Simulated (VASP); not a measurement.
# Precision mode: 14 tests in VASP, ion-clamped dielectric tensor

In 14 series on 10 materials only this choice changed; each option is compared with the first row's run of the same material. Wanted: ion-clamped dielectric constant, mean within 1 %; Born charges within 0.02 e; in other series: high-frequency dielectric tensor within 1 %; Born charges within 0.02 e.

| Precision mode | Runs | Within half of the tolerance | Further off | No result | Median time against the first row |
|---|---|---|---|---|---|
| Accurate | 14 | 14 | 0 | 0 | 1 |
| Normal | 14 | 14 | 0 | 0 | 0.50 |
| Single | 14 | 14 | 0 | 0 | 0.98 |

Times are compared on one kind of processor with the same number of cores, for runs of at least five seconds.

«Normal» saves the most among those that agree in at least nine runs of ten: its median run takes 0.50 of the first row's time. All of them give the same answer within the tolerance, so only the time decides.

Materials: BAs, BN, GaN, HfSiO₄, MgO, MgTe, MnF₂, PbTe, Si, SiC.

Cost: 14 timed runs behind this (inputs of 2 to 12 atoms) needed 5.2 min to 2.5 h of wall time each (median 45 min), on 2 to 4 MPI ranks of various AMD EPYC and Intel Xeon processors. Launch command of the longest: `mpirun -np 2 vasp_std > vasp.out`. The hosts were shared with other jobs.
